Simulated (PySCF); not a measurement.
NbIr: equation of state with PBE

NbIr:

```xyz
2
Lattice="2.8503 0.0000 0.0000 0.0000 2.8503 0.0000 0.0000 0.0000 3.8610" Properties=species:S:1:pos:R:3 pbc="T T T"
Ir    0.0000    0.0000    0.0000
Nb    1.4252    1.4252    1.9305
```

```json
{"Program": "PySCF 2.14.0", "Task": "equation of state", "Functional": "PBE", "Potentials or basis": "DZVP-MOLOPT-SR/GTH-PBE (potentials made for PBE)", "k mesh": "2 × 2 × 1", "Occupations": "fermi-dirac, width 0.05 eV", "Spin": "no spin polarisation", "Symmetry": "yes", "Density cutoff": "103 Ha", "Exponents discarded below (exp_to_discard)": "0.02 1/bohr^2", "Potentials": "Ir GTH-PBE-q17, Nb GTH-PBE-q13", "Coulomb method": "multigrid"}
```

```
Equilibrium volume                        : 15.10 Å³/atom
Bulk modulus at fixed shape and positions : 264 GPa
Pressure derivative of the bulk modulus   : 4.5
```

Energy against volume, from the lowest point:
```csv
volume (Å³/atom),energy (meV/atom)
14.743,7.17
15.057,0.00
15.371,3.73
15.684,17.20
15.998,39.35
16.312,69.25
16.625,106.06
```

It took 9.7 min on 4 threads of Arm Neoverse N1 (shared host).

Caveat: the k mesh is coarse (spacing up to 1.63 Å⁻¹), so the values aren't converged; the cell was scaled at fixed shape and fractional positions, which overstates the stiffness of a crystal with free parameters, most of all of layers and chains; the basis of atomic orbitals isn't converged, which shifts pressures, moduli and gaps. The run has no spin-orbit coupling, so splittings on Ir are missing.
